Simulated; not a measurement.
# GeS2: how settings move the results

One table from this session's results is given with a row withheld; the runs are named, their logs left out.

Computed with an electronic-structure code (DFT PBE, scalar-relativistic, plane waves, PAW for the base; runs at other levels say so in their headings and inputs, unless a step's input says otherwise).

1 further run of the same task is left out (set aside as unsound or not needed).

## Starting point

Symmetry: P4_2/nmc, No. 137, tetragonal system. The conventional cell has a = 3.487 Å, b = 3.487 Å, c = 11.380 Å, α = 90.00°, β = 90.00°, γ = 90.00°. Ge (site symmetry -4m2) is surrounded by 4 S at 2.24 Å. Around S (site symmetry 2mm) lie 2 Ge at 2.24 Å.

Coordinates:

```cif
data_structure
_symmetry_space_group_name_H-M 'P4_2/nmc:1'
_symmetry_Int_Tables_number 137
_cell_length_a 3.4873
_cell_length_b 3.4873
_cell_length_c 11.3804
_cell_angle_alpha 90.000
_cell_angle_beta 90.000
_cell_angle_gamma 90.000
_cell_volume 138.40
loop_
_atom_site_label
_atom_site_type_symbol
_atom_site_symmetry_multiplicity
_atom_site_Wyckoff_symbol
_atom_site_fract_x
_atom_site_fract_y
_atom_site_fract_z
_atom_site_occupancy
Ge1 Ge 2 b 0.00000 0.00000 0.50000 1
S1 S 4 d 0.00000 0.50000 0.87654 1
```

Source of the structure: the Materials Project (structure only). It is taken as it stands there.

## The base input

File input.yaml:

```yaml
crystal:
  lattice:
    - [3.48734955, 0.0, 0.0]
    - [0.0, 3.48734955, 0.0]
    - [0.0, 0.0, 11.38042621]
  atoms:
    - { symbol: Ge, position: [0.0, 0.0, 0.5] }
    - { symbol: Ge, position: [0.5, 0.5, 0.0] }
    - { symbol: S, position: [0.0, 0.5, 0.87654366] }
    - { symbol: S, position: [0.0, 0.5, 0.37654366] }
    - { symbol: S, position: [0.5, 0.0, 0.62345634] }
    - { symbol: S, position: [0.5, 0.0, 0.12345634] }
basis:
  ecutwfc: 420
kpoints:
  mp_grid: { grid: [8, 8, 4] }
hamiltonian:
  xc: pbe
scf:
  occupations: { method: gaussian, width: 0.02 }
output:
  forces: true
  stress: true
  eigenvalues: true
  populations: true
  write_density: true
  write_potential: true
  elf: true
  volumetric_format: npy
```

It was run beforehand and gave: -2033.3083 eV/atom at zero smearing, pressure 2.52 GPa, largest force 0.314 eV/Å, gap on the mesh 1.13 eV, in 6 SCF cycles and 6.6 s.

Set-up of the first run:

File input.yaml:

```yaml
crystal:
  lattice:
    - [3.48734955, 0.0, 0.0]
    - [0.0, 3.48734955, 0.0]
    - [0.0, 0.0, 11.38042621]
  atoms:
    - { symbol: Ge, position: [0.0, 0.0, 0.5] }
    - { symbol: Ge, position: [0.5, 0.5, 0.0] }
    - { symbol: S, position: [0.0, 0.5, 0.87654366] }
    - { symbol: S, position: [0.0, 0.5, 0.37654366] }
    - { symbol: S, position: [0.5, 0.0, 0.62345634] }
    - { symbol: S, position: [0.5, 0.0, 0.12345634] }
basis:
  ecutwfc: 420
kpoints:
  mp_grid: { grid: [8, 8, 4] }
hamiltonian:
  xc: lda
scf:
  occupations: { method: gaussian, width: 0.02 }
output:
  forces: true
  stress: true
  eigenvalues: true
```

Started as:

```
$ dft run input.yaml --threads 1 --pin off --max-ram 2560MiB --backend cpu --events-out ev --progress --plain --runs-dir out
```

Among the steps run: Functional: LDA; Functional set to PBEsol; Functional set to r2SCAN.

One of the session's tables, all rows but one given; the rest of the session is left out.

| functional | gap on the mesh (eV) | largest force (eV/Å) |
| --- | --- | --- |
| PBE | 1.13 | 0.314 |
| LDA | 0.90 | 0.035 |
| PBEsol | 1.03 | 0.158 |
| r2SCAN | ? | ? |

Q: Estimate the row for r2SCAN from the others.

**Answer.** gap on the mesh (eV): 1.53; largest force (eV/Å): 0.002. In the column «gap on the mesh (eV)» it is the highest.

Times: CPU seconds on a shared machine, a rough guide.

To keep in mind: The listed cell is far from this method's equilibrium (2.5 GPa, forces up to 0.31 eV/Å), so its values are not those of the relaxed crystal.

Hardware used for the timed run behind this: one thread of Intel Xeon 6975P-C (Granite Rapids). The host was shared, and the program was a development build.
